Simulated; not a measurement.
LaBr3 (P6_3/m) from a database structure was relaxed with 4 functionals, cell and atoms free, the symmetry of the start kept (meshes: PBE 6×6×6, r2SCAN 6×6×6, PBEsol 6×6×6, LDA 6×6×6). No spin polarisation and no zero-point or thermal motion.

The r2SCAN result:
```xyz
8
Lattice="8.0774 0.0000 0.0000 -4.0387 6.9953 0.0000 0.0000 0.0000 4.5100" Properties=species:S:1:pos:R:3 pbc="T T T"
La    4.0387    2.3318    3.3825
La    0.0000    4.6635    1.1275
Br    2.1198    4.8912    3.3825
Br    4.9015    4.2814    1.1275
Br    1.9189    2.1041    1.1275
Br   -0.8627    2.7139    3.3825
Br   -1.2571    6.3855    3.3825
Br    5.2958    0.6098    1.1275
```

Space group P6_3/m (No. 176), hexagonal; a = 8.077 Å, c = 4.510 Å in the conventional setting, 31.85 Å³ an atom. Around La lie 9 Br at 3.10–3.20 Å; around Br lie 3 La at 3.10–3.20 Å.

Task: Order the functionals by the relaxed volume, smallest first.
A. PBEsol
B. r2SCAN
C. PBE
D. LDA

Result: D (29.05 Å³/atom), A (30.24 Å³/atom), B (31.85 Å³/atom), C (32.32 Å³/atom).

Task: What lattice does PBEsol give?

Result: a = 7.926 Å, c = 4.447 Å; the volume differs by -5.1 % from r2SCAN's. La is surrounded by 9 Br at 3.06–3.13 Å; Br is surrounded by 3 La at 3.06–3.13 Å.

Task: What lattice does LDA give?

Result: a = 7.794 Å, c = 4.418 Å; the volume differs by -8.8 % from r2SCAN's. La has 9 Br at 3.04–3.09 Å; Br has 3 La at 3.04–3.09 Å.

Task: Held at the r2SCAN cell, what mean stress do LDA and PBE find, and does its sign point to their own minimum?

Result: Yes. LDA -3.46 GPa, and its relaxed volume is -8.8 % from r2SCAN's; PBE +0.38 GPa, and its relaxed volume is +1.5 % from r2SCAN's. Compression counts positive, so a positive stress asks for a larger cell.

Wall times with 8 atoms in the input: LDA single point, 10 s; PBE band structure, 16 s; LDA relaxation, 43 s; PBE relaxation, 45 s; PBEsol relaxation, 54 s; r2SCAN relaxation, 89 s. They ran on 2 threads of AMD EPYC 7R13 (Zen 3). Launch command: `dft run input.yaml --threads 2 --pin off --max-ram 29491MiB --backend cpu --events-out ev --progress --plain --runs-dir out`. This isn't a like-for-like benchmark. The hosts were shared with other jobs. The program was a development build.
